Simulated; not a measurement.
# TiNi under changes of volume

One of the cells (13.340 Å³/atom); the others are scaled copies at fixed shape and fractional positions:

```
Ni Ti
1.0
     2.98807    0.00000    0.00000
     0.00000    2.98807    0.00000
     0.00000    0.00000    2.98807
Ni Ti
1 1
Direct
  0.00000 0.00000 0.00000
  0.50000 0.50000 0.50000
```

The cell comes from a database or a generator and needn't be the stable form of this composition.

| Item | Value |
| --- | --- |
| Program | unnamed code |
| Functional | r2SCAN |
| Potentials or basis | built-in PAW |
| Cutoff | 500 eV (not typed: the program's choice for these potentials) |
| k mesh | 9 × 9 × 9 |
| Occupations | fermi-dirac, width 0.05 eV |
| Spin | collinear spin, ferromagnetic start |
| Starting moments | [1.0, 1.0] μB |

```tsv
volume (Å³/atom)	energy over the lowest point (meV/atom)	pressure (GPa)	moment (μB per cell)
12.539	31.03	12.4	0.36
12.806	13.85	8.0	0.47
13.073	3.68	4.0	0.52
13.340	0.00	0.4	0.56
13.606	2.16	-2.9	0.59
13.873	?	?	?
14.140	21.64	-8.5	0.67
```

Question: What does the run at 13.873 Å³/atom give?

Answer: Energy over the lowest point 9.60 meV/atom; pressure -5.9 GPa; moment 0.62 μB per cell.

Worked out: A Birch-Murnaghan fit of order 3 (a polynomial in V^(-2/3)) to the other rows has its minimum at 13.37 Å³/atom with B0 = V·E''(V) = 173 GPa and B' = 4.0. It gives 9.51 meV/atom at 13.873 Å³/atom, against the run's 9.60, and -dE/dV = -5.9 GPa, against -5.9. A parabola through the other rows of the moment, of slope 0.105 μB per Å³/atom there, gives 0.64 μB, against the run's 0.62.

Energies are extrapolated to zero smearing.

Caveats: the magnetic or orbital state may not be the lowest; the PAW data sets come from PBE, with cores solved anew for the run's functional, which leaves a small shift of forces and pressure.

Cost: 7 timed runs behind this (r2SCAN single point; inputs of 2 atoms) took 8.8 to 29 s of wall time each (median 9.8 s), on 2 threads of Arm Neoverse V1. Launch command: `dft run input.yaml --threads 2 --pin off --max-ram 5632MiB --backend cpu --events-out ev --progress --plain --runs-dir out`. The hosts were shared, and the program was a development build.
